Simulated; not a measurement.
**Structure relaxation of Ba₃Sn₅**

Level of theory: DFT PBE, scalar-relativistic, plane waves, PAW. Cutoff 420 eV, Γ-centred k mesh, Gaussian smearing, no spin polarisation in the final step.

The start is a database structure of Ba₃Sn₅, space group Cmcm (No. 63).

```
Ba Sn
1.0
     5.49750   -4.49350    0.00000
     5.49750    4.49350    0.00000
     0.00000    0.00000   11.17600
Ba Sn
6 10
Direct
  0.70519 0.70519 0.00000
  0.29481 0.29481 0.50000
  0.29481 0.29481 0.00000
  0.70519 0.70519 0.50000
  0.84996 0.15004 0.25000
  0.15004 0.84996 0.75000
  0.80861 0.19139 0.56028
  0.19139 0.80861 0.06028
  0.19139 0.80861 0.43972
  0.80861 0.19139 0.93972
  0.02082 0.59666 0.25000
  0.97918 0.40334 0.75000
  0.59666 0.02082 0.75000
  0.40334 0.97918 0.25000
  0.45014 0.54986 0.25000
  0.54986 0.45014 0.75000
```

Steps on the 6×6×4 mesh (16 atoms). 4 of 5 steps are shown, and the free energy counts from the last. Trial steps that were taken back and renewals of the plane-wave basis can be among the rows.

| step | ΔF (meV/atom) | V (Å³/atom) | P (GPa) | largest force component (eV/Å) |
| --- | --- | --- | --- | --- |
| 1 | 5.1 | 34.51 | 1.30 | 0.211 |
| 2 | 0.5 | 35.75 | -0.16 | 0.119 |
| 3 | 0.1 | 35.71 | -0.02 | 0.021 |
| 5 | 0.0 | 35.70 | 0.00 | 0.007 |

A final relaxation ran on a 6×6×4 mesh. The relaxed crystal, Cmcm (No. 63):

Space group Cmcm (No. 63). a = 11.142 Å, b = 9.086 Å, c = 11.284 Å, α = 90.00°, β = 90.00°, γ = 90.00°
```csv
atom,site,symmetry,x,y,z
Ba,8e,2..,0.7054,0.0000,0.0000
Ba,4c,m2m,0.5000,0.6489,0.2500
Sn,8f,m..,0.5000,0.6934,0.5603
Sn,8g,..m,0.3074,0.2886,0.2500
Sn,4c,m2m,0.5000,0.0506,0.2500
```

For Ba₃Sn₅, the volume per atom is 35.70 Å³, the density is 5.85 g/cm³ and the energy over the elements is -0.64 eV/atom. The gap on the 6×6×4 mesh is 0 eV (a metal).

Energies over the elements count from the elements' standard structures at the same level, with no empirical corrections.

The final run used a 6×6×4 mesh on its 16-atom cell and 0.10 eV smearing. The k mesh leaves about 4 meV/atom of noise in metals.

A structure relaxed within its symmetry needn't be a true minimum.

Cost: 2 runs of about 29 core-minutes in all, on AMD EPYC 7R43 (Zen 3) (shared hosts).